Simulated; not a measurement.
Method: DFT PBEsol, scalar-relativistic, plane waves, PAW. All cells share a 420 eV cutoff and Γ-centred k meshes spaced at most 0.3 Å⁻¹ (0.19 for metals, 2π included).

Temperature and zero-point effects are left out. The comparison covers the computed candidates alone. The k mesh leaves about 4 meV/atom of noise in metals. Spin–orbit coupling is left out. No run is spin-polarised.

23 distinct structures were compared, and only named types are asked about.

(1) Which is lower for Bi, the beta-tin or the simple hexagonal structure, and by how much?

(2) Which is lower for Bi, the simple hexagonal or the grey arsenic (A7) structure, and by how much?

(3) Which is lower for Bi, the hcp or the simple hexagonal structure, and by how much?

## Answers

(1) The beta-tin structure, by 18 meV/atom. It takes 32.4 Å³/atom against 32.1.

(2) The grey arsenic (A7) structure, by 38 meV/atom. It takes 34.4 Å³/atom against 32.1.

(3) The simple hexagonal structure, by 57 meV/atom. It takes 32.1 Å³/atom against 30.1.

Time and hardware: 32 of the runs behind this (PBEsol cell relaxation) needed 7.9 s to 17 min of wall time each (median 83 s), on 1 to 2 threads of Arm Neoverse V1 or Arm Neoverse V2 (where recorded). Some hosts were shared with other jobs. The program was a development build.
